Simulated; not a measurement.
# A series in volume scale on ScS

Results calculated with an electronic-structure code, not measured. Periodic Kohn-Sham DFT of a crystal at fixed atoms, scaled to volume_scale times the given cell; pressure positive in compression, energy less spherical unpolarised free atoms, largest_vzz the field gradient of largest size among the nuclei.

The cell before it is scaled or strained (space group Fm-3m, No. 225):
```
cell vectors (Å)
   0.0000     2.5830     2.5830
   2.5830     0.0000     2.5830
   2.5830     2.5830     0.0000
atoms (fractions of the cell vectors)
Sc  0.50000  0.50000  0.50000
S   0.00000  0.00000  0.00000
```

Settings of every row: method frozen-core PAW; functional LDA; relativity scalar; k mesh 10x10x10; filling fermi-dirac; smearing width 0.02 eV; wave cutoff 420 eV; paw set soft_2.

Atom start moment: 0 on all atoms.

Limits: PAW files made with PBE.

```csv
row,volume scale,V (Å³/atom),pressure (GPa)
1,0.94,16.199,2.727
2,0.96,16.544,0.105
3,0.98,16.889,-2.247
4,0.99,17.061,-3.329
5,1,17.233,-4.354
6,1.01,17.406,-5.324
7,1.02,17.578,-6.243
8,1.04,17.923,?
9,1.06,18.267,-9.448
```

Question: what pressure should row 8 give?

Worked fit of pressure. Take u = (V_r/V)^(2/3) − 1 with V_r = 17.147 Å³ an atom, which is twice the finite (Eulerian) strain; such expansions in the strain, on which the Birch-Murnaghan equation of state is built, carry the rest volume and the bulk modulus. The shown rows have u = 0.03864, 0.02415, 0.01016, 0.00336, -0.00333, -0.00994, -0.01641, -0.0413. Least squares give pressure = −3.8473 + 153.023 × u + 432.8 × u² + 270 × u³ GPa; a parabola predicts inner rows, each left out in turn, worse (root mean square 0.0045 against 0.0017 GPa). The rows lie off it by 0.000, 0.001, 0.001, -0.001, -0.002, 0.002, 0.000, 0.000. The pressure vanishes at u = 0.0236, or V = 16.56 Å³ an atom, and there the bulk modulus at fixed shape and fractions is B = −V dP/dV = (2/3)(1 + u) dP/du = 119 GPa. The withheld row has u = -0.02908, so the fit gives −3.8473 + 153.023 × (-0.02908) + 432.8 × (-0.02908)² + 270 × (-0.02908)³ = -7.938 GPa.

The calculation gave -7.934 GPa. The fit lies 0.004 GPa (0.033 % of the column's range) below it; its largest miss of a shown row is 0.002 GPa.

Time and hardware: 9 timed runs behind this (inputs of 2 atoms) took 2.4 to 11 s of wall time each (median 2.8 s), on one thread of Arm Neoverse V2. Launch command: `dft run input.yaml --threads 1 --pin off --max-ram 3072MiB --backend cpu --events-out ev --progress --plain --runs-dir out`. The hosts were shared with other jobs. The program was a development build.
